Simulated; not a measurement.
## Na3N under changes of volume

One of the cells (20.726 Å³/atom); the others are scaled copies at fixed shape and fractional positions:

```xyz
4
Lattice="4.4850 0.0000 0.0000 -2.2425 3.8841 0.0000 0.0000 0.0000 4.7592" Properties=species:S:1:pos:R:3 pbc="T T T"
Na    0.0000    0.0000    2.3796
Na    2.2425    1.2947    0.0000
Na    0.0000    2.5894    0.0000
N     0.0000    0.0000    0.0000
```

The cell comes from a database or a generator and needn't be the stable form of this composition.

| Item | Value |
| --- | --- |
| Program | unnamed code |
| Functional | PBE |
| Potentials or basis | built-in PAW |
| Cutoff | 420 eV (not typed: the program's choice for these potentials) |
| k mesh | 7 × 7 × 6 |
| Occupations | fermi-dirac, width 0.05 eV |
| Spin | no spin polarisation |

| volume (Å³/atom) | energy over the lowest point (meV/atom) | pressure (GPa) |
| --- | --- | --- |
| 19.483 | 5.85 | 1.7 |
| 19.897 | 2.28 | 1.1 |
| 20.312 | ? | ? |
| 20.726 | 0.00 | -0.1 |
| 21.141 | 0.98 | -0.6 |
| 21.555 | 3.18 | -1.1 |
| 21.970 | 6.49 | -1.5 |

Question: What does the run at 20.312 Å³/atom give?

Answer: Energy over the lowest point 0.38 meV/atom; pressure 0.4 GPa.

Worked out: A Birch-Murnaghan fit of order 3 (a polynomial in V^(-2/3)) to the other rows has its minimum at 20.63 Å³/atom with B0 = V·E''(V) = 27 GPa and B' = 4.2 at fixed shape and positions, which overstates the stiffness. It gives 0.38 meV/atom at 20.312 Å³/atom, against the run's 0.38, and -dE/dV = 0.4 GPa, against 0.4.

Energies are extrapolated to zero smearing.

Time and hardware: 7 timed runs behind this (PBE single point; inputs of 4 atoms) took 1.3 to 2 s of wall time each (median 1.3 s), on 2 threads of Arm Neoverse V1. Launch command: `dft run input.yaml --threads 2 --pin off --max-ram 5120MiB --backend cpu --events-out ev --progress --plain --runs-dir out`. The hosts were shared, so the times are rough. The program was a development build.
